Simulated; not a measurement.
TaNi2Te3: computed properties

Computed with DFT PBE+D3(BJ), scalar-relativistic, plane waves, PAW.

Plane waves to 420 eV, a k mesh through Γ of 6×10×4 on the computed 12-atom cell and Gaussian smearing (0.10 eV); no spin polarisation.

The structure is relaxed at this level of theory with its symmetry kept. Whether it is the stable form of this composition wasn't checked.

It takes space group P2_1/m (No. 11, monoclinic). Conventional cell: a = 7.384 Å, b = 3.672 Å, c = 10.010 Å, α = 90.00°, β = 106.64°, γ = 90.00°. Around Ta (site symmetry m) lie 5 Ni at 2.64 to 2.83 Å and 5 Te at 2.72 to 2.89 Å. Ni (site symmetry m) has 4 Te at 2.53 to 2.56 Å and 2 Ni at 2.70 Å and 2 Ta at 2.83 Å as nearest neighbours. Ni (site symmetry m) has 2 Ni at 2.51 Å and 4 Te at 2.53 to 2.74 Å and 3 Ta at 2.64 to 2.68 Å as nearest neighbours. Around Te (site symmetry m) lie 2 Ni at 2.55 to 2.57 Å and 2 Ta at 2.79 Å. Te (site symmetry m) has 3 Ni at 2.53 to 2.56 Å and 1 Ta at 2.72 Å as nearest neighbours. Te (site symmetry m) has 3 Ni at 2.53 to 2.74 Å and 2 Ta at 2.89 Å as nearest neighbours.

```json
{
 "Volume per atom": "21.67 Å³",
 "Kohn–Sham band gap": "none (metal)",
 "Density of states at the Fermi level": "4.39 states/eV per cell",
 "Löwdin character within 0.5 eV of the Fermi level": "Ni 3d 46 %, Te 5p 32 %, Ta 5d 17 %"
}
```

Spin-orbit coupling is left out, which matters for the bands of heavy elements.

A ferromagnetic start lost its moments in a first run, so spin was left out; other magnetic orders weren't tried.

Cost: 1 run of about 16 core-minutes, on Arm Neoverse V1 (shared hosts).